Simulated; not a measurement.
**LiCl: a relaxation**

The task is a relaxation on LiCl. The structure is shown as the input types it.

The COD entry's cell or inner coordinates are ideal or old and differ from later refinements, so a difference from it is no clean test against experiment.

Method: DFT, PBEsol, PAW with the program's default frozen-core files, scalar-relativistic; relaxation of cell and atoms.

1 further run of the same task is left out (it didn't finish).

## (1) The system as given

It takes space group Fm-3m (No. 225, cubic). The conventional cell has a = 5.130 Å, b = 5.130 Å, c = 5.130 Å, α = 90.00°, β = 90.00°, γ = 90.00°. Around Li (site symmetry m-3m) lie 6 Cl at 2.56 Å. Cl (site symmetry m-3m) is surrounded by 6 Li at 2.56 Å.

Coordinates:

```
Li Cl
1.0
     0.00000    2.56477    2.56477
     2.56477    0.00000    2.56477
     2.56477    2.56477    0.00000
Li Cl
1 1
Cartesian
  0.0000 0.0000 0.0000
  2.5648 2.5648 2.5648
```

## (2) Input and run

File input.yaml:

```yaml
crystal:
  lattice:
    - [0.0, 2.56477, 2.56477]
    - [2.56477, 0.0, 2.56477]
    - [2.56477, 2.56477, 0.0]
  atoms:
    - { symbol: Li, position: [0.0, 0.0, 0.0] }
    - { symbol: Cl, position: [0.5, 0.5, 0.5] }
kpoints:
  mp_grid: { grid: [8, 7, 9] }
scf:
  occupations: { method: fixed }
  max_iter: 50
hamiltonian:
  xc: pbesol
  pseudopotentials: { kind: paw }
relax:
  f_tol: 0.002
  max_steps: 80
  cell: {}
output:
  forces: true
  stress: true
```

Started as:

```bash
$ dft run input.yaml --threads 2 --pin off --max-ram 5120MiB --backend cpu --events-out ev --progress --plain --runs-dir out
```

Standard output:

```text
Warning: crystal.symmetry: narrowed to the stabiliser of the k-point mesh — unitary ops 48 → 2; excluded 46 operations that carry a point of the 8×7×9 mesh (shift [0, 0, 0]) off the mesh (the run samples exactly the mesh kpoints.mp_grid names, as under crystal.symmetry.detect: false, and its converged state has the mesh's symmetry, not the crystal's; ε∞, the Born charges and the force constants of a linear response (`dielectric:` by the response, `phonons.method: dfpt`) are averaged over those of the crystal's operations that the state keeps within a tolerance, where `mesh_tensors`, `unaveraged_element` or `gamma_mean_max_change_ev_ang2` stands beside them; a row that `dielectric.field_direction` solves alone is averaged likewise, with nothing beside; a Γ-centred mesh of equal divisions is mapped onto itself by every operation and keeps the whole group, as does a half-shifted one under kpoints.further_shifts: images)
Engine: dft
Pseudopotentials: kind: paw
Pseudopotential: Li, paw, valence charge 3, recommended cutoff 420 eV (normal), Li.paw
Pseudopotential: Cl, paw, valence charge 7, recommended cutoff 420 eV (normal), Cl.paw
Functional definition: PBEsol
  exchange = pbesol_x
  correlation = pbesol_c
Crystal: 2 atoms, lattice volume = 33.742 Å³
Basis set: ecut = 420 eV, 645 PW (Γ), exchange–correlation on 50×50×50 points (8 copies of the dense FFT grid, shifted against one another)
Bands: 9, of which v1, the nominal top of the filled ones, is band 5 counted from 1 (4 counted from 0)
Symmetry: 2 space group operations
k-points: 253 of 504
Non-local potential: Li, projectors of the file, l = 0: 3, l = 1: 2, l = 2: 1
Non-local potential: Cl, projectors of the file, l = 0: 2, l = 1: 2, l = 2: 2
PAW form: soft (Blöchl's): semilocal exchange-correlation on the pseudo side does not see the compensation charge
PAW frozen core: Cl, regenerated for the run's functional, and the local potential with it (the file was generated under x = pbe(κ = 0.804, μ = 0.2195149727645171), c = pbe(β = 0.06672455060314922))
PAW one-centre angular grid: Li, 110 points (default); XC on 64 Gauss nodes
PAW one-centre angular grid: Cl, 110 points (default); XC on 64 Gauss nodes
Initial density: superposition of atomic densities (neutral atoms: chi_scale 0, normalization atom), corrected by the library's trained network
Initial wavefunctions: pseudopotential atomic-orbital guess
Functional: x = pbesol(κ = 0.804, μ = 0.12345679012345678), c = pbesol(β = 0.046)
SCF iter   1: F=—  HF=-1267.478959 eV  |F-HF|=—  |Δ(HF+E_count)|=         —  Δρ=3.95e-3  dr2=7.13e-3  ethr=1.77e-3  ⟨swp⟩=5.3  Hψ=14147  notcnv=0  defer=398
preconditioner: auto → none  [insulator: Δε(μ)=6.087 eV  Ē_g=13.952 eV  n_scr=8 (ndim 8)  ℏωp=18.1 eV  f_vac=0.000  ε∞_Penn≈2.7]
SCF iter   2: F=—  HF=-1267.476382 eV  |F-HF|=—  |Δ(HF+E_count)|=   2.58e-3  Δρ=1.16e-3  dr2=2.20e-4  ethr=7.13e-5  ⟨swp⟩=2.9  Hψ=5766  notcnv=0  defer=496
SCF iter   3: F=—  HF=-1267.476314 eV  |F-HF|=—  |Δ(HF+E_count)|=   6.82e-5  Δρ=4.36e-4  dr2=3.89e-5  ethr=2.20e-6  ⟨swp⟩=2.0  Hψ=3923  notcnv=0  defer=481
SCF iter   4: F=—  HF=-1267.476297 eV  |F-HF|=—  |Δ(HF+E_count)|=   1.67e-5  Δρ=4.35e-5  dr2=3.64e-7  ethr=3.89e-7  ⟨swp⟩=2.6  Hψ=3056  notcnv=0  defer=4
iter 5 did not close the SCF: its close was put off for the readings that it lacked (scf_convergence_deferred on its scf_iter line)
SCF iter   5: F=-1267.476298 eV  HF=-1267.476298 eV  |F-HF|=7.31e-10  |Δ(HF+E_count)|=   2.46e-7  Δρ=2.55e-6  dr2=1.74e-9  ethr=3.64e-9  ⟨swp⟩=2.8  Hψ=3716  notcnv=0  defer=5
SCF iter   6: F=-1267.476298 eV  HF=-1267.476298 eV  |F-HF|=2.71e-11  |Δ(HF+E_count)|=   1.42e-9  Δρ=2.64e-7  dr2=1.10e-11  ethr=1.74e-11  ⟨swp⟩=1.5  Hψ=6734  notcnv=0
SCF 1 converged in 6 iterations: F = -1267.476298 eV  dr2 = 1.10e-11
relax step   1: F+E_penalty+E_count = -1267.47629763 eV  Δ(F+E_penalty+E_count) = +0.000e0 eV  max|allowed force component| = 0.000e0 eV/Å  Δτ_max = 0.0000 Å  P = -1.239 GPa  Ω = 33.742 Å³  (6 SCF iters, dr2 threshold 1.00e-7 eV, accepted)
Crystal: 2 atoms, lattice volume = 32.889 Å³
Initial density: handed on by an earlier stage of this run
Initial wavefunctions: those handed on with the density
iter 1 solved again at ethr=1.46e-6 eV; its pass at ethr=3.10e-3 eV (dr2=1.46e-4 eV) is discarded
SCF iter   1: F=—  HF=-1267.480919 eV  |F-HF|=—  |Δ(HF+E_count)|=         —  Δρ=5.55e-4  dr2=1.46e-4  ethr=1.46e-6  ⟨swp⟩=1.1  Hψ=15905  notcnv=0  defer=190
automatic band count: iteration 1 solves 8 bands in place of 9: the levels show a gap, and the empty bands left out lie too high to hold charge; the band table lists the bands solved (type scf.n_extra_bands for more)
preconditioner: auto → none  [insulator: Δε(μ)=6.263 eV  Ē_g=13.521 eV  n_scr=8 (ndim 8)  ℏωp=18.3 eV  f_vac=0.000  ε∞_Penn≈2.8]
SCF iter   2: F=—  HF=-1267.480836 eV  |F-HF|=—  |Δ(HF+E_count)|=   8.29e-5  Δρ=2.66e-4  dr2=2.57e-5  ethr=1.46e-6  ⟨swp⟩=2.5  Hψ=3364  notcnv=0  defer=221
SCF iter   3: F=—  HF=-1267.480826 eV  |F-HF|=—  |Δ(HF+E_count)|=   1.04e-5  Δρ=5.96e-5  dr2=1.46e-6  ethr=2.57e-7  ⟨swp⟩=2.0  Hψ=3297  notcnv=0  defer=251
SCF iter   4: F=-1267.480825 eV  HF=-1267.480825 eV  |F-HF|=1.02e-8  |Δ(HF+E_count)|=   4.24e-7  Δρ=9.06e-6  dr2=1.60e-8  ethr=2.00e-9  ⟨swp⟩=4.9  Hψ=6854  notcnv=0
SCF 2 converged in 4 iterations: F = -1267.480825 eV  dr2 = 1.60e-8
relax step   2: F+E_penalty+E_count = -1267.48082529 eV  Δ(F+E_penalty+E_count) = -4.528e-3 eV  max|allowed force component| = 0.000e0 eV/Å  Δτ_max = 0.0000 Å  P = -0.437 GPa  Ω = 32.889 Å³  energy of the carried Pulay correction = +1.506e-5 eV  (4 SCF iters, dr2 threshold 2.00e-7 eV, accepted)
Crystal: 2 atoms, lattice volume = 32.443 Å³
Basis set: ecut = 420 eV, 609 PW (Γ), exchange–correlation on 50×50×50 points (8 copies of the dense FFT grid, shifted against one another)
iter 1 solved again at ethr=3.77e-7 eV; its pass at ethr=3.10e-3 eV (dr2=3.77e-5 eV) is discarded
SCF iter   1: F=—  HF=-1267.481443 eV  |F-HF|=—  |Δ(HF+E_count)|=         —  Δρ=2.95e-4  dr2=3.93e-5  ethr=3.77e-7  ⟨swp⟩=2.1  Hψ=15548  notcnv=0  defer=191
automatic band count: iteration 1 solves 8 bands in place of 9: the levels show a gap, and the empty bands left out lie too high to hold charge; the band table lists the bands solved (type scf.n_extra_bands for more)
preconditioner: auto → none  [insulator: Δε(μ)=6.349 eV  Ē_g=13.584 eV  n_scr=8 (ndim 8)  ℏωp=18.4 eV  f_vac=0.000  ε∞_Penn≈2.8]
SCF iter   2: F=—  HF=-1267.481410 eV  |F-HF|=—  |Δ(HF+E_count)|=   3.28e-5  Δρ=1.43e-4  dr2=7.29e-6  ethr=3.77e-7  ⟨swp⟩=2.1  Hψ=2827  notcnv=0  defer=240
SCF iter   3: F=—  HF=-1267.481407 eV  |F-HF|=—  |Δ(HF+E_count)|=   2.77e-6  Δρ=3.13e-5  dr2=3.80e-7  ethr=7.29e-8  ⟨swp⟩=2.0  Hψ=3289  notcnv=0  defer=245
SCF iter   4: F=-1267.481407 eV  HF=-1267.481407 eV  |F-HF|=3.32e-9  |Δ(HF+E_count)|=   1.03e-7  Δρ=4.88e-6  dr2=4.90e-9  ethr=2.00e-9  ⟨swp⟩=4.0  Hψ=6385  notcnv=0
SCF 3 converged in 4 iterations: F = -1267.481407 eV  dr2 = 4.90e-9
relax step   3: F+E_penalty+E_count = -1267.48140687 eV  Δ(F+E_penalty+E_count) = -5.816e-4 eV  max|allowed force component| = 0.000e0 eV/Å  Δτ_max = 0.0000 Å  P = +0.030 GPa  Ω = 32.443 Å³  energy of the carried Pulay correction = +2.310e-5 eV  (4 SCF iters, dr2 threshold 2.00e-7 eV, accepted)
Basis set: ecut = 420 eV, 609 PW (Γ), exchange–correlation on 48×48×48 points (8 copies of the dense FFT grid, shifted against one another)
Initial wavefunctions: pseudopotential atomic-orbital guess (no wavefunctions were taken with the density)
iter 1 solved again at ethr=1.82e-6 eV; its pass at ethr=3.10e-3 eV (dr2=1.82e-4 eV) is discarded
SCF iter   1: F=—  HF=-1267.481367 eV  |F-HF|=—  |Δ(HF+E_count)|=         —  Δρ=1.02e-5  dr2=1.21e-8  ethr=1.82e-6  ⟨swp⟩=2.0  Hψ=19348  notcnv=0  defer=495
eigensolver tolerance schedule: the retry pair's looser diagonalisation over-reported the residual by 15038.57 of it (diagonalisation noise at an unbounded share of the residual, at the tolerance the schedule requests for it); recorded, not acted on — ethr = c·dr2/N_el stays at c = 1.0e-1
preconditioner: auto → none  [insulator: Δε(μ)=6.355 eV  Ē_g=14.192 eV  n_scr=8 (ndim 8)  ℏωp=18.4 eV  f_vac=0.000  ε∞_Penn≈2.7]
SCF iter   2: F=—  HF=-1267.481382 eV  |F-HF|=—  |Δ(HF+E_count)|=   1.52e-5  Δρ=5.11e-6  dr2=3.01e-9  ethr=1.21e-10  ⟨swp⟩=3.1  Hψ=4429  notcnv=0  defer=159
SCF iter   3: F=—  HF=-1267.481382 eV  |F-HF|=—  |Δ(HF+E_count)|=   3.12e-9  Δρ=2.00e-6  dr2=5.09e-10  ethr=3.01e-11  ⟨swp⟩=2.6  Hψ=3356  notcnv=0  defer=159
SCF iter   4: F=—  HF=-1267.481382 eV  |F-HF|=—  |Δ(HF+E_count)|=  9.75e-10  Δρ=4.22e-7  dr2=6.15e-11  ethr=5.09e-12  ⟨swp⟩=3.0  Hψ=3957  notcnv=0  defer=159
SCF iter   5: F=-1267.481382 eV  HF=-1267.481382 eV  |F-HF|=6.82e-13  |Δ(HF+E_count)|=  1.96e-11  Δρ=1.10e-7  dr2=2.40e-12  ethr=1.00e-12  ⟨swp⟩=5.0  Hψ=7948  notcnv=0
SCF 4 converged in 5 iterations: F = -1267.481382 eV  dr2 = 2.40e-12
relax step   4: F+E_penalty+E_count = -1267.48138195 eV  Δ(F+E_penalty+E_count) = +2.492e-5 eV  max|allowed force component| = 0.000e0 eV/Å  Δτ_max = 0.0000 Å  P = +0.031 GPa  Ω = 32.443 Å³  stress off target by 3.10e-2 GPa  SCF on the basis re-selected at this cell (its energy is not comparable with the rows above)  (5 SCF iters)
basis re-selected at this cell: Δ(F+E_penalty+E_count) = +2.492e-5 eV, ΔP = +0.001 GPa vs the last step (what re-selecting the basis moved, of the pressure what is left beyond the Pulay correction that the steps carried, after the strain that the cell walked since its last selection, with what the two solves' SCF thresholds leave and, on support functions, any second-order correction that the steps lacked; it is no measure of the basis error at this ecutwfc). The dense FFT grid was sized anew with the basis: this SCF ran on 24×24×24 points, the steps before it on 25×25×25, so part of this shift can come from that change (see relax.cell in the input reference). This SCF's stress stands 3.10e-2 GPa from its target on what of the cell is left free (relax.cell.stress_tol is 5.00e-2 GPa) and its largest allowed force component is 0.00e0 eV/Å (relax.f_tol is 2.00e-3 eV/Å): within both
SCF converged after 5 iterations
Free energy (F): -1267.481382 eV
Harris-Foulkes:  -1267.481382 eV  (|F-HF|=6.82e-13)
Internal energy: -1267.481382 eV  (E = F + TS)
E sigma→0 (E₀):  -1267.481382 eV
Fermi energy:    2.000969 eV
--- Per-component energies (eV) ---
  E_band       = -99.627620
  E_kinetic    = 183.548825
  E_local      = -315.995420  (includes V_loc(G=0)·N_el)
  E_nonlocal   = -4.174468
  E_hartree    = 91.117761
  E_xc         = -117.277499
  E_vxc        = -136.080075  (∫ρ·V_xc dr)
  E_paw        = -661.524658  (= ΣΔE_a)
  E_vpaw       = -9.162093  (= ΣTr[D̂ρ^β])
  E_aug_tail   = 0.000104  (compensation charges beyond the density's cutoff)
  E_ewald      = -443.254459
  E_core_change = 0.078432  (= ΣΔE_core)
  E_smearing   = -0.000000  (= −TS)
  E_closure    = -0.000000  (closes the sum)
  Σ components = -1267.481382   (vs F -1267.481382, Δ=0.00e0)
--- Forces (eV/Å), atoms counted from 1 ---
  atom   1  Li     0.00000000     0.00000000     0.00000000
  atom   2  Cl     0.00000000     0.00000000     0.00000000
  max |Σ_I F_I| component: 0.00e0 eV/Å
--- Stress (GPa, compression-positive) ---
        0.031008       0.000012       0.000011
        0.000012       0.030894      -0.000011
        0.000011      -0.000011       0.031010
  P = ⅓ Tr σ = 0.0310 GPa (0.310 kbar)
--- Relaxed structure (3 steps of the walk, 3 accepted, 1 SCFs on fresh bases) ---
  F+E_penalty+E_count = -1267.48138195 eV   max|allowed force component| = 0.000e0 eV/Å   (the final SCF, on the basis selected at the relaxed cell)
  cell:  # Å, volume = 32.4428 Å³
    - [1.599618487326234e-5, 2.5314040343030917, 2.5314193652049117]
    - [2.531431188397324, 2.140903149987988e-6, 2.531433220486635]
    - [2.531414209671785, 2.531400910859276, 1.9119628688528633e-5]
  atoms:
    - { symbol: Li, position: [0.0, 0.0, 0.0] }
    - { symbol: Cl, position: [0.5000000000000002, 0.5, 0.5] }
```

Wall time 6.8 s (2 threads of Intel Xeon Platinum 8259CL at 2.50GHz (Skylake/Cascade Lake), shared host); peak memory 0.45 GiB.

## (3) Checking the result

The program finished normally, with warnings (symmetry narrowed by mesh). Its log warns: «crystal.symmetry: narrowed to the stabiliser of the k-point mesh — unitary ops 48 → 2; excluded 46 operations that carry a point of the 8×7×9 mesh (shift [0, 0 ...»

In the input, kpoints.mp_grid.grid is [8, 7, 9]. What could go wrong: uneven k-mesh. The run converged, but that does not make its result sound.

Run again and compare: set kpoints.mp_grid.grid to [14, 14, 14].

## (4) Second run, to compare

Besides the cure, the input differs in scf.occupations, scf.max_iter, output requests.

input.yaml: that of step 2 with these lines changed.

```diff
@@ -9,6 +9,5 @@
 kpoints:
-  mp_grid: { grid: [8, 7, 9] }
+  mp_grid: { grid: [14, 14, 14] }
 scf:
-  occupations: { method: fixed }
-  max_iter: 50
+  occupations: { method: fermi_dirac, width: 0.05 }
 hamiltonian:
@@ -23 +22,5 @@
   stress: true
+  write_density: true
+  write_potential: true
+  elf: true
+  volumetric_format: npy
```

Started as:

```bash
$ dft run input.yaml --threads 2 --pin off --max-ram 5120MiB --backend cpu --events-out ev --progress --plain --runs-dir out
```

The main lines of its log:

```text
[...]
Basis set: ecut = 420 eV, 645 PW (Γ), exchange–correlation on 50×50×50 points (8 copies of the dense FFT grid, shifted against one another)
[...]
k-points: 104 of 2744
[...]
SCF iter   1: F=—  HF=-1267.478972 eV  |F-HF|=—  |Δ(HF+E_count)|=         —  Δρ=3.87e-3  dr2=6.83e-3  ethr=1.77e-3  ⟨swp⟩=6.6  Hψ=6735  notcnv=0
preconditioner: auto → none  [insulator: Δε(μ)=6.083 eV  Ē_g=13.953 eV  σ=0.050 eV  W_gap=1.00  n_scr=8 (ndim 8)  ℏωp=18.1 eV  f_vac=0.000  D(μ)=0.00/eV (n_scr^D=0)  ε∞_Penn≈2.7]
SCF iter   2: F=—  HF=-1267.476387 eV  |F-HF|=—  |Δ(HF+E_count)|=   2.58e-3  Δρ=1.15e-3  dr2=2.31e-4  ethr=6.83e-5  ⟨swp⟩=2.5  Hψ=2245  notcnv=0
[...]
relax step   1: F+E_penalty+E_count = -1267.47630361 eV  Δ(F+E_penalty+E_count) = +0.000e0 eV  max|allowed force component| = 3.164e-30 eV/Å  Δτ_max = 0.0000 Å  P = -1.240 GPa  Ω = 33.742 Å³  (6 SCF iters, accepted)
[...]
relax step   2: F+E_penalty+E_count = -1267.48083250 eV  Δ(F+E_penalty+E_count) = -4.529e-3 eV  max|allowed force component| = 6.081e-30 eV/Å  Δτ_max = 0.0000 Å  P = -0.437 GPa  Ω = 32.889 Å³  energy of the carried Pulay correction = +1.522e-5 eV  (4 SCF iters
[...]
Basis set: ecut = 420 eV, 609 PW (Γ), exchange–correlation on 50×50×50 points (8 copies of the dense FFT grid, shifted against one another)
[...]
relax step   3: F+E_penalty+E_count = -1267.48141436 eV  Δ(F+E_penalty+E_count) = -5.819e-4 eV  max|allowed force component| = 1.639e-30 eV/Å  Δτ_max = 0.0000 Å  P = +0.030 GPa  Ω = 32.443 Å³  energy of the carried Pulay correction = +2.334e-5 eV  (4 SCF iters
Basis set: ecut = 420 eV, 609 PW (Γ), exchange–correlation on 48×48×48 points (8 copies of the dense FFT grid, shifted against one another)
[...]
SCF iter   4: F=—  HF=-1267.481390 eV  |F-HF|=—  |Δ(HF+E_count)|=  1.91e-11  Δρ=4.72e-7  dr2=2.51e-11  ethr=6.41e-12  ⟨swp⟩=2.5  Hψ=1287  notcnv=0
SCF iter   5: F=-1267.481390 eV  HF=-1267.481390 eV  |F-HF|=1.59e-12  |Δ(HF+E_count)|=  2.34e-11  Δρ=2.04e-7  dr2=4.13e-12  ethr=1.00e-12  ⟨swp⟩=5.0  Hψ=3146  notcnv=0
[...]
relax step   4: F+E_penalty+E_count = -1267.48139026 eV  Δ(F+E_penalty+E_count) = +2.409e-5 eV  max|allowed force component| = 2.913e-30 eV/Å  Δτ_max = 0.0000 Å  P = +0.031 GPa  Ω = 32.443 Å³  stress off target by 3.09e-2 GPa  SCF on the basis re-selected at t
[...]
SCF converged after 5 iterations
Free energy (F): -1267.481390 eV
[...]
E sigma→0 (E₀):  -1267.481390 eV
Fermi energy:    5.285150 eV
[...]
  P = ⅓ Tr σ = 0.0309 GPa (0.309 kbar)
[...]
--- Relaxed structure (3 steps of the walk, 3 accepted, 1 SCFs on fresh bases) ---
[...]
```

Wall time 7.7 s (2 threads of Intel Xeon Platinum 8259CL at 2.50GHz (Skylake/Cascade Lake), shared host); peak memory 0.41 GiB.

The maps below are laid out on this run's own conventional cell (a, b, c = 5.063, 5.063, 5.063 Å).

Density in a lattice plane of the grid's cell (edges 5.06 and 5.06 Å, at 0.000 of the third edge), which holds Li and Cl.

Values in e/Å³, 12 rows by 12 columns:
```
 2.27  0.44  0.07  0.19  0.70  1.66  1.57  1.67  0.70  0.19  0.07  0.44
 0.09  0.07  0.05  0.10  0.29  0.70  0.98  0.70  0.29  0.10  0.05  0.07
 0.24  0.19  0.10  0.07  0.10  0.19  0.24  0.19  0.10  0.07  0.10  0.19
 0.98  0.70  0.29  0.10  0.05  0.07  0.09  0.07  0.05  0.10  0.29  0.70
 1.57  1.66  0.70  0.19  0.07  0.44  2.27  0.44  0.07  0.19  0.70  1.67
-0.27  1.57  0.98  0.24  0.09  2.27  9.41  2.27  0.09  0.24  0.98  1.57
 1.57  1.67  0.70  0.19  0.07  0.44  2.27  0.44  0.07  0.19  0.70  1.66
 0.98  0.70  0.29  0.10  0.05  0.07  0.09  0.07  0.05  0.10  0.29  0.70
 0.24  0.19  0.10  0.07  0.10  0.19  0.24  0.19  0.10  0.07  0.10  0.19
 0.09  0.07  0.05  0.10  0.29  0.70  0.98  0.70  0.29  0.10  0.05  0.07
 2.27  0.44  0.07  0.19  0.70  1.67  1.57  1.66  0.70  0.19  0.07  0.44
 9.41  2.27  0.09  0.24  0.98  1.57 -0.27  1.57  0.98  0.24  0.09  2.27
```
Columns run along the first of these edges and rows up along the second, over one cell in 12 and 12 even steps from the bottom left corner. Atoms in the plane (fractional): Li at (0.00, 0.00), Li at (0.50, 0.50), Cl at (0.00, 0.50), Cl at (0.50, 1.00).

ELF in the same plane.

Values, 12 rows by 12 columns:
```
0.81 0.29 0.05 0.60 0.85 0.83 0.70 0.83 0.85 0.60 0.05 0.31
0.05 0.05 0.05 0.25 0.70 0.85 0.87 0.85 0.70 0.25 0.05 0.05
0.69 0.60 0.25 0.06 0.25 0.60 0.69 0.60 0.25 0.06 0.25 0.60
0.87 0.85 0.70 0.25 0.05 0.05 0.05 0.05 0.05 0.25 0.70 0.85
0.70 0.83 0.85 0.60 0.05 0.29 0.81 0.31 0.05 0.60 0.85 0.83
0.17 0.70 0.87 0.69 0.05 0.81 1.00 0.81 0.05 0.69 0.87 0.70
0.70 0.83 0.85 0.60 0.05 0.31 0.81 0.29 0.05 0.60 0.85 0.83
0.87 0.85 0.70 0.25 0.05 0.05 0.05 0.05 0.05 0.25 0.70 0.85
0.69 0.60 0.25 0.06 0.25 0.60 0.69 0.60 0.25 0.06 0.25 0.60
0.05 0.05 0.05 0.25 0.70 0.85 0.87 0.85 0.70 0.25 0.05 0.05
0.81 0.31 0.05 0.60 0.85 0.83 0.70 0.83 0.85 0.60 0.05 0.29
1.00 0.81 0.05 0.69 0.87 0.70 0.17 0.70 0.87 0.69 0.05 0.81
```
Columns run along the first of these edges and rows up along the second, over one cell in 12 and 12 even steps from the bottom left corner. Atoms in the plane (fractional): Li at (0.00, 0.00), Li at (0.50, 0.50), Cl at (0.00, 0.50), Cl at (0.50, 1.00).

Both are smooth fields of the valence electrons: close to the nuclei they are not physical.

The highest ELF values outside the cores: 0.88 in the shell around Cl, 0.8 Å from Cl.

```
       run     ending       energy change  pressure (GPa)  gap (eV)  force (eV/Å)  cycles   time
 first try  converged  0.0 meV/atom (σ→0)             0.0      6.35          0.00      19  6.8 s
second try  converged                   0             0.0      6.35          0.00      19  7.7 s
```

## (5) Outcome

| quantity | value |
| --- | --- |
| first try | converged |
| setting under test | mp_grid.grid [8, 7, 9] |
| second try | converged |
| energy (zero set by the potentials) | -1267.4814 eV |
| pressure | 0.03 GPa |
| gap on the mesh | 6.35 eV |
| largest force | 0.000 eV/Å |

Both runs end at the same energy: the doubtful setting did not spoil the result here.

The gaps are Kohn-Sham values of a semilocal functional, not quasiparticle or optical gaps. Such gaps usually fall short of the measured ones.
